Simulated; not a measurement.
TaS$_{2}$, DFT, LDA, all-electron PAW with datasets made for the crystal, scalar-relativistic, run on 1 thread of Arm Neoverse V2 on a shared host.

Structure from Materials Project entry mp-10014 (possibly hypothetical), not relaxed further. The listed cell was then made from it by scaling, straining or moving an atom.

Command: `dft run input.yaml --threads 1 --pin off --max-ram 6144MiB --backend cpu --events-out ev --progress --plain --runs-dir out`

```yaml
crystal:
  lattice:
    - [1.6688130158, 0.9634896439, 6.2651294472]
    - [-1.6688130158, 0.9634896439, 6.2651294472]
    - [0.0, -1.9269792878, 6.2651294472]
  atoms:
    - { symbol: Ta, position: [0.16674899, 0.16674899, 0.16674899] }
    - { symbol: S, position: [0.58180508, 0.58180508, 0.58180508] }
    - { symbol: S, position: [0.41844593, 0.41844593, 0.41844593] }
kpoints:
  mp_grid: { grid: [13, 13, 13] }
scf:
  occupations: { method: fermi_dirac, width: 0.03 }
hamiltonian:
  xc: lda
  pseudopotentials: { kind: all_electron, datasets: crystal }
output:
  forces: true
  stress: true
  eigenvalues: true
  efg: { contact_densities: true }
```

Q: How large is the problem that the program sets up?

A: 231 irreducible k-points, 1113 plane waves at Γ, 26 bands.

Q: About how long does it take, and how much memory does it use?

A: 2.6 min of wall time for 9 SCF iterations, with a peak of 2 GiB. Times on shared machines scatter by tens of per cent.

Q: And the same cell and mesh by PAW (frozen-core files), asked for forces, stress, eigenvalues, efg, on the same hardware?

A: 24 s, peak memory 0.55 GiB.
